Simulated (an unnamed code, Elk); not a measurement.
# Code against code: Sc (P6_3/mmc)

```
CELL_PARAMETERS angstrom
3.30900 0.00000 0.00000
-1.65450 2.86568 0.00000
0.00000 0.00000 5.27330
ATOMIC_POSITIONS crystal
Sc 0.33333 0.66667 0.25000
Sc 0.66667 0.33333 0.75000
```

Cell and positions are as listed in the database, not relaxed. Both programs use LDA, scalar-relativistic bands, a 10×10×6 mesh for the density and a 16×16×8 mesh for the levels. Elk 11.2.3 with local patches: APW+lo, RKmax 7.5, extra and conduction local orbitals on the fine mesh. The unnamed code: LAPW with a basis error target of 1 meV/atom.

**Question.** How do the interband spectra along x compare, as means of ε₂ over windows of 3 eV (independent particles; Gaussian lines of σ = 0.15 eV in the unnamed code, Lorentzian lines of half width 0.11 eV in Elk)?

**Answer.** 

```csv
window (eV),Elk,unnamed code,unnamed code/Elk
3 to 6,5.28,5.27,1.00
6 to 9,2.73,2.67,0.98
9 to 12,0.63,0.58,0.92
12 to 15,0.22,0.20,0.91
15 to 18,0.11,0.10,0.90
18 to 21,0.07,0.06,–
21 to 24,0.06,0.05,–
24 to 27,0.09,0.06,–
```

Lorentzian tails move some weight between windows, most of all next to a gap or a strong peak.

**Question.** And the Drude plasma energy along x?

**Answer.** Elk's sum at the mesh points (smearing 0.11 eV) gives 2.86 eV, the unnamed code's at the mesh points (smearing 0.027 eV) 2.90 eV, and a sum over the unnamed code's slopes with each state quadratic over its cell 3.04 eV. Sums at mesh points hang on mesh and smearing, so their spread is mostly sampling and not basis.

Keep in mind: large density of states at the Fermi level, a magnetic or distorted state may lie lower; these sums move with the mesh, by several per cent and more for small sheets.

Wall time with 2 atoms in the input: LDA band structure in the unnamed code, 68 s on one thread of Intel Xeon Platinum 8259CL (Skylake/Cascade Lake). Time covers all that its run computed. The hosts were shared, and the unnamed code was a development build.
